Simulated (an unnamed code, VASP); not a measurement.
# Cross-check of ZnSi53N72 (Zn_Si) between VASP and the unnamed code, part 3 of 3

One calculation is typed for both programs; each brings its own data sets. How far apart do they land? Of the first pair: The structure shown is the start of the unnamed-code relaxation below; VASP solves that cell, so the two are compared at the walk's first step.

VASP 6.6.1 and the unnamed code.

So far. Step 6 (VASP: single point, PBEsol, start cell, pair 2): The run ends at a pressure of 5.31 GPa, with forces up to 7.6 eV/Å.

## Step 8: VASP: single point, PBEsol, pair 3

Level of this step: PBEsol; plane waves and PAW (Si, N, Zn) (VASP).

With cell and atoms fixed, the geometry can't cause a difference; cores, projectors, grids and the points listed under the comparison can.

INCAR reads:

```
SYSTEM = ZnSi53N72
PREC = Accurate
ENCUT = 520
EDIFF = 1E-06
NELM = 120
ISMEAR = -1
SIGMA = 0.01
LREAL = Auto
ALGO = Normal
GGA = PS
NBANDS = 384
LORBIT = 11
LWAVE = .FALSE.
LCHARG = .FALSE.
ISIF = 2
ISYM = 0
LASPH = .TRUE.
GGA_COMPAT = .FALSE.
KPAR = 4
```

POSCAR reads:

```
ZnSi53N72
1.0
   11.4366858822      6.6029736727      0.0000000000
  -11.4366858822      6.6029736727      0.0000000000
    0.0000000000      0.0000000000      8.7307673276
Si N Zn
53 72 1
Direct
    0.0192341433      0.8061977901      0.2492716411
    0.3535676552      0.4759111989      0.2515754013
[... 7 atom lines left out ...]
    0.1938662897      0.2141762895      0.2513788175
[... 3 atom lines left out ...]
    0.4532300092      0.3141746953      0.2509828438
[... 7 atom lines left out ...]
    0.5478100368      0.6871464827      0.4141290619
[... 1 atom line left out ...]
    0.1376121557      0.4527880599      0.4186159489
[... 2 atom lines left out ...]
    0.1934691807      0.2104998141      0.5835590542
    0.5271743068      0.8781343775      0.5835696086
[... 1 atom line left out ...]
    0.1192605039      0.6452846722      0.5835490511
    0.4527277843      0.3117311744      0.5835713603
[... 2 atom lines left out ...]
    0.6453732641      0.5276400123      0.4174082461
    0.9801909072      0.1940490295      0.4164793556
[... 1 atom line left out ...]
    0.3535524086      0.4759306350      0.9156296053
[... 2 atom lines left out ...]
    0.5477455318      0.6870802425      0.7529952955
[... 1 atom line left out ...]
    0.1375876052      0.4527702253      0.7484270501
[... 2 atom lines left out ...]
    0.1938828398      0.2142030539      0.9157117511
[... 3 atom lines left out ...]
    0.4532442233      0.3141528086      0.9161950376
[... 2 atom lines left out ...]
    0.6454157060      0.5276259310      0.7497286115
    0.9801738978      0.1940442073      0.7506142564
[... 1 atom line left out ...]
    0.3332788100      0.3339199900      0.2490657149
[... 4 atom lines left out ...]
    0.2110853550      0.4548536137      0.2508102535
[... 3 atom lines left out ...]
    0.4206528708      0.5482692262      0.0835921261
[... 5 atom lines left out ...]
    0.5508836176      0.7633452591      0.2480392045
[... 5 atom lines left out ...]
    0.5777194208      0.4524069341      0.2498768351
[... 2 atom lines left out ...]
    0.3307790119      0.3181266736      0.5836383953
[... 1 atom line left out ...]
    0.9961177898      0.3319158778      0.4123716024
[... 1 atom line left out ...]
    0.6702188383      0.6693390433      0.4176737738
    0.2007060676      0.4536783193      0.5835196831
[... 3 atom lines left out ...]
    0.4335207070      0.5533508952      0.3994774875
[... 1 atom line left out ...]
    0.1194109150      0.5757911128      0.4149080289
    0.4604799927      0.2431657184      0.4151630468
[... 1 atom line left out ...]
    0.2019857714      0.0817280128      0.5835484990
    0.5471838634      0.7587392396      0.5835676693
[... 1 atom line left out ...]
    0.1173359773      0.2070204901      0.4167892819
[... 3 atom lines left out ...]
    0.5774553647      0.4518905424      0.5835891217
[... 2 atom lines left out ...]
    0.3332978771      0.3339313365      0.9181254772
[... 1 atom line left out ...]
    0.9961084712      0.3319105627      0.7545371348
[... 1 atom line left out ...]
    0.6701726244      0.6692919904      0.7494488806
    0.2110320720      0.4548209845      0.9162688734
[... 3 atom lines left out ...]
    0.4333628125      0.5533976831      0.7676560337
[... 1 atom line left out ...]
    0.1193939087      0.5757825448      0.7521841284
    0.4604349765      0.2431373938      0.7519620441
[... 2 atom lines left out ...]
    0.5509004808      0.7633509512      0.9191359125
[... 1 atom line left out ...]
    0.1173127199      0.2069942626      0.7503250838
[... 3 atom lines left out ...]
    0.5777210940      0.4524257976      0.9172460138
[... 1 atom line left out ...]
    0.3561521055      0.4748520771      0.5835844739
```

KPOINTS reads:

```
Points of the shifted mesh
8
Reciprocal
 0.2500000000  0.2500000000  0.2500000000 1
 0.2500000000  0.2500000000  0.7500000000 1
 0.2500000000  0.7500000000  0.2500000000 1
 0.2500000000  0.7500000000  0.7500000000 1
 0.7500000000  0.2500000000  0.2500000000 1
 0.7500000000  0.2500000000  0.7500000000 1
 0.7500000000  0.7500000000  0.2500000000 1
 0.7500000000  0.7500000000  0.7500000000 1
```

PAW data sets: Si, N and Zn (PBE family, release 64).

Command:

```console
$ mpirun -np 16 vasp_std
```

Numbers of over 12 decimals in the logs are rounded to 6 here.

Output:

```text
[banner, memory and clock lines left out]
running   16 mpi-ranks, on    1 nodes
[...]
|                                                                             |
|           W    W    AA    RRRRR   N    N  II  N    N   GGGG   !!!           |
|           W    W   A  A   R    R  NN   N  II  NN   N  G    G  !!!           |
|           W    W  A    A  R    R  N N  N  II  N N  N  G       !!!           |
|           W WW W  AAAAAA  RRRRR   N  N N  II  N  N N  G  GGG   !            |
|           WW  WW  A    A  R   R   N   NN  II  N   NN  G    G                |
|           W    W  A    A  R    R  N    N  II  N    N   GGGG   !!!           |
|                                                                             |
|     For optimal performance we recommend to set                             |
|       NCORE = 2 up to number-of-cores-per-socket                            |
|     NCORE specifies how many cores store one orbital (NPAR=cpu/NCORE).      |
|     This setting can greatly improve the performance of VASP for DFT.       |
[...]
|     multi-core architectures or massively parallel machines. Do your        |
|     Unfortunately you need to use the default for GW and RPA                |
|     calculations (for HF NCORE is supported but not extensively tested      |
|     yet).                                                                   |
|                                                                             |

 [... a notice as in an earlier step ...]

 LDA part: xc-table for (Slater+PW92), standard interpolation
 POSCAR, INCAR and KPOINTS ok, starting setup
[...]
entering main loop
       N       E                     dE             d eps       ncg     rms          rms(c)
DAV:   1     0.309883725202E+04    0.30988E+04   -0.28519E+05  6176   0.143E+03
DAV:   2    -0.852788322357E+03   -0.39516E+04   -0.37671E+04  7424   0.318E+02
DAV:   3    -0.120388946356E+04   -0.35110E+03   -0.34635E+03  7352   0.101E+02
DAV:   4    -0.121517382257E+04   -0.11284E+02   -0.11217E+02  7520   0.204E+01
[...]
DAV:  22    -0.107284037884E+04   -0.43257E-05   -0.17617E-05  8112   0.173E-02    0.100E-02
DAV:  23    -0.107284037865E+04    0.19322E-06   -0.10128E-05  6280   0.506E-03    0.346E-03
DAV:  24    -0.107284037887E+04   -0.21601E-06   -0.82034E-07  4344   0.429E-03
   1 F= -.10728404E+04 E0= -.10728360E+04  d E =-.876886E-02
```

OUTCAR, selected parts (step 8):

```text
  FREE ENERGIE OF THE ION-ELECTRON SYSTEM (eV)
  ---------------------------------------------------
  free  energy   TOTEN  =     -1072.8403788658 eV

  energy  without entropy=    -1072.8316100103  energy(sigma->0) =    -1072.83599444
```

The run ends at a pressure of 1.79 GPa, with forces up to 1.2 eV/Å.

## Step 9: unnamed code: single point, PBEsol, pair 3

The same cell, functional, mesh and smearing now go to the unnamed code.

The cell is taken from a series of runs on this material, whose earlier steps may have relaxed, scaled, displaced or heated it; both programs get it as it stands.

input.yaml reads:

```yaml
crystal:
  checkpoint: "../qm2.relax.run"
  host: checkpoint
basis:
  ecutwfc: 420
  xc_grid: 2
hamiltonian:
  xc: pbesol
  pseudopotentials: { kind: paw, paw: { folder: soft_1 }, xc_functional: pbe }
kpoints:
  mp_grid: { grid: [2, 2, 2], shift: [0.5, 0.5, 0.5] }
scf:
  occupations: { method: fermi_dirac, width: 0.01 }
  max_iter: 100
output:
  forces: true
  eigenvalues: true
  charged_corrections: { defect_position: [0.352834, 0.473222, 0.583333] }
checkpoint:
  read: "../qm2.relax.run"
  write: "../qm2.point_neutral.run"
  compress: false
  write_wavefunctions: false
  write_every: 100000
```

Command:

```console
$ dft run input.yaml --threads 4 --pin off --max-ram 15073MiB --backend cpu --events-out ev --progress --plain --runs-dir out
```

Output:

```text
checkpoint.read: the saved state was converged at a total charge of -2 e, and this run's is 0 e: a saved density that it takes is scaled to its electron count
crystal.checkpoint: the structure is that of <dir>, a `relax` run, at its step 7: its result, under pbesol at a charge of -2 e; 126 atoms read, 0 with a starting moment; this deck's charge is 0 e; crystal.structure_sha256 for this input is
[...]
Crystal: 126 atoms, lattice volume = 1318.628 Å³
[...]
SCF iter   5: F=—  HF=-63617.328205 eV  |F-HF|=—  |Δ(HF+E_count)|=   9.23e-2  Δρ=3.25e-3  dr2=2.88e-1  ethr=2.46e-4  ⟨swp⟩=2.0  Hψ=1566  notcnv=0  defer=162
[...]
SCF iter   7: F=—  HF=-63617.318870 eV  |F-HF|=—  |Δ(HF+E_count)|=   1.55e-2  Δρ=1.88e-3  dr2=8.00e-2  ethr=4.93e-5  ⟨swp⟩=1.0  Hψ=1924  notcnv=0  defer=480
[...]
k-point 2: bands = [... 288 lower, 7.6543, 7.7851, 7.8189, 7.9902, 8.0363, 12.6595, 12.7395, 12.8478, ... 122 higher]
  k-point 3: bands = [... 288 lower, 7.6542, 7.7853, 7.8187, 7.9902, 8.0364, 12.6596, 12.7395, 12.8480, ... 122 higher]
```

Wall time 5.4 min (4 threads of Arm Neoverse V1, shared host); peak memory 9 GiB.

## Step 10: Differences

Forces on 8 of the 126 atoms, those with the largest forces and the largest differences (eV/Å; atoms numbered as in POSCAR):

| atom | unnamed code x, y, z | VASP x, y, z |
| --- | --- | --- |
| Si22 | -0.076, 0.696, 0.037 | -0.076, 0.722, 0.044 |
| Si24 | -0.473, -0.156, -0.534 | -0.481, -0.159, -0.560 |
| Si27 | -0.052, -1.162, 0.001 | -0.059, -1.193, 0.002 |
| Si31 | 1.030, 0.497, 0.001 | 1.052, 0.521, 0.001 |
| Si37 | -0.166, -0.291, 0.405 | -0.164, -0.322, 0.418 |
| Si40 | -0.084, 0.714, -0.029 | -0.085, 0.738, -0.037 |
| Si42 | -0.472, -0.150, 0.534 | -0.482, -0.153, 0.556 |
| N79 | -0.563, 0.410, -0.003 | -0.555, 0.402, -0.002 |

The forces differ by 5.8 meV/Å r.m.s., which is 3.2 % of the r.m.s. force of 0.179 eV/Å (both taken over all components).

## Step 11: What came out

| Item | Value |
| --- | --- |
| r.m.s. force difference (single point, PBEsol, start cell, pair 1) | 1.3 % of the r.m.s. force |
| r.m.s. force difference (single point, PBEsol, start cell, pair 2) | 0.98 % of the r.m.s. force |
| r.m.s. force difference (single point, PBEsol, pair 3) | 5.8 meV/Å |

The r.m.s. force difference is 5.8 meV/Å (single point, PBEsol, pair 3), within the 12 meV/Å picked in this series as the mark of a large difference. 2 further pairs of this series are not shown here. Such differences can come from data sets, numerical settings and the points named under the comparisons, not from the functional's error against experiment.

[Lines on the potential files, build, host, timing and source positions are cut from VASP's logs without a mark.]

[Logs are printed without paths, hosts, clocks, repeated set-up lines and the standing remarks that a program may print on its own settings, such as how far it seeks lower states.]

[Hosts, paths, dates, database ids (printed as entryN), source tags and the programs' standing remarks are cut or masked in the printed files.]

[VASP runs that did not converge can be left out without a line of their own.]
